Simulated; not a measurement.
## Which way does MgCl2 + ZnF2 ⇌ MgF2 + ZnCl2 run?

Plane-wave DFT with scalar-relativistic PAW potentials, cutoff 420 eV, Γ-centred meshes chosen by cell and gap, Gaussian smearing with energies taken to zero width. Every cell was relaxed (cell and atoms) in a run of its own, within the symmetry of its start. Functional: PBE.

Total energies hold large constants for each element; a whole number of eV per atom of each element is taken off below, which cancels in a balanced reaction.

| compound | lowest structure computed | structures tried | V (Å³/atom) | gap on mesh (eV) | E (eV per formula unit, common shift removed) |
| --- | --- | --- | --- | --- | --- |
| MgCl2 | R-3m | 7 | 26.00 | 5.64 | -6.4123 |
| ZnF2 | P4_2/mnm | 7 | 12.19 | 3.52 | -6.0977 |
| MgF2 | P4_2/mnm | 7 | 11.38 | 6.84 | -9.5552 |
| ZnCl2 | I-42d | 8 | 28.84 | 4.09 | -4.5030 |

Question: Work out the reaction energy at 0 K.

Answer: ΔE = E(MgF2) + E(ZnCl2) − E(MgCl2) − E(ZnF2) = -1.548 eV, or -149 kJ per mole of reaction (-258 meV/atom). The right side is lower: Mg takes F and Zn takes Cl. Pauling's electronegativities (Mg 1.31, Zn 1.65; Cl 3.16, F 3.98) would pair Mg with F, the most ionic bond; the result follows that. All four are computed as solids; where they are solids at ordinary conditions entropy changes little. A lower structure that wasn't tried would shift the value, and mixed crystals may lie lower than either side.

An odd mesh misses points on the zone edge, so a gap read on it can be too wide. Each cell of MgCl2 holds layers, and where no dispersion correction was added their binding is poorly described.

Time and hardware: 4 timed runs behind this (PBE cell relaxation; inputs of 3 to 6 atoms) took 16 to 74 s of wall time each, on one thread of various AMD EPYC and Intel Xeon processors (where recorded). Launch command of the longest: `dft run input.yaml --threads 1 --pin off --max-ram 2560MiB --backend cpu --events-out ev --progress --plain --runs-dir out`. Some hosts were shared, and the program was a development build.
